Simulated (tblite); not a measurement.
# How the settings of tblite move a run on Te

Simulated with tblite 0.8.0. This is a test of settings. The cell began as a database structure and was relaxed with r2SCAN+rVV10 in plane waves (unnamed code). All runs are without spin polarisation.

The symmetry is P3_121 (No. 152, trigonal); conventional cell a = 4.471 Å, c = 5.949 Å, 34.33 Å³ an atom. Te is surrounded by 2 Te at 2.85 Å.

The base run uses GFN1-xTB on a cluster of 54 atoms.

```python
import json
from ase import Atoms
from ase.build import make_supercell
from ase.units import Bohr, GPa, Hartree
from tblite.interface import Calculator

atoms = Atoms(['Te', 'Te', 'Te'],
              cell=[[4.471258, 0.0, 0.0], [-2.235629, 3.872223, 0.0], [0.0, 0.0, 5.948747]],
              scaled_positions=[[0.264192, -0.0, 0.333333], [-0.0, 0.264192, 0.666667], [0.735808, 0.735808, 0.0]],
              pbc=True)
cluster = make_supercell(atoms, [[3, 0, 0], [0, 3, 0], [0, 0, 2]])
calc = Calculator('GFN1-xTB', cluster.numbers, cluster.positions / Bohr, lattice=cluster.cell[:] / Bohr, periodic=cluster.pbc)
calc.set('temperature', 0.02 / Hartree)
calc.set('max-iter', 150)
res = calc.singlepoint()
levels = res.get('orbital-energies') * Hartree
nv = round(res.get('orbital-occupations').sum() / 2)
cells = len(cluster) // len(atoms)
out = {'energy_per_cell': res.get('energy') * Hartree / cells, 'homo': levels[nv - 1], 'lumo': levels[nv],
       'stress': (-res.get('virial') * Hartree / cluster.get_volume() / GPa).tolist(), 'charges': res.get('charges')[:len(atoms)].tolist(), 'electrons': 2 * nv / cells}
json.dump(out, open('results.json', 'w'))
for key, value in out.items():
    print(key, value)
```

Command: `python run.py`. It took 3.3 s on 1 thread of Arm Neoverse N1, with other jobs on the host, peak memory 0.12 GiB.

It converged with a gap of 1.03 eV and a pressure of -9.62 GPa (positive in compression). xTB was fitted to molecules, so gaps, charges and pressures of solids can be far off.

Each further run moved one setting: temperature (electronic temperature in eV); accuracy (scale of the thresholds); max-iter (limit on cycles); cluster (size of the cluster in conventional cells). Changes are from the base run, which isn't itself converged in every setting; energies of another Hamiltonian, functional, basis or charge aren't compared, and those at a high electronic temperature are mostly its entropy term.

```json
{"setting": "temperature = 0.3", "how it ended": "converged", "gap change (eV)": "0.00", "energy change (meV/atom)": "-26.4", "pressure change (GPa)": "0.28", "time (s)": "3.5"}
{"setting": "accuracy = 10.0", "how it ended": "converged", "gap change (eV)": "0.00", "energy change (meV/atom)": "0.0", "pressure change (GPa)": "0.00", "time (s)": "2.8"}
{"setting": "temperature = 0.001", "how it ended": "converged", "gap change (eV)": "0.00", "energy change (meV/atom)": "0.0", "pressure change (GPa)": "0.00", "time (s)": "3.3"}
{"setting": "max-iter = 2 (poor on purpose)", "how it ended": "not converged", "gap change (eV)": "–", "energy change (meV/atom)": "–", "pressure change (GPa)": "–", "time (s)": "2.9"}
{"setting": "cluster = 1x1x1 (poor on purpose)", "how it ended": "converged", "gap change (eV)": "0.94", "energy change (meV/atom)": "1280.7", "pressure change (GPa)": "14.74", "time (s)": "1.2"}
{"setting": "cluster = 4x4x3", "how it ended": "converged", "gap change (eV)": "0.23", "energy change (meV/atom)": "-18.3", "pressure change (GPa)": "-0.34", "time (s)": "20"}
```

accuracy = 10.0 changes nothing that matters here. temperature = 0.001 changes nothing that matters here. With max-iter = 2 the cycle ended unconverged.

The end of the log, shortened, for max-iter = 2:

```
------------------------------------------------------------
  cycle        total energy    energy error   density error
------------------------------------------------------------
      1     -206.3838478930  -2.0597377E+02   8.9641136E-02
      2     -206.3839939254  -1.4603248E-04   5.2655939E-02
------------------------------------------------------------
 total:                                   1.798 sec
tblite.exceptions.TBLiteRuntimeError: SCF not converged in 2 cycles
```

No spin-orbit coupling is included; it can move band edges with weight on the heavy atoms by tenths of an eV.
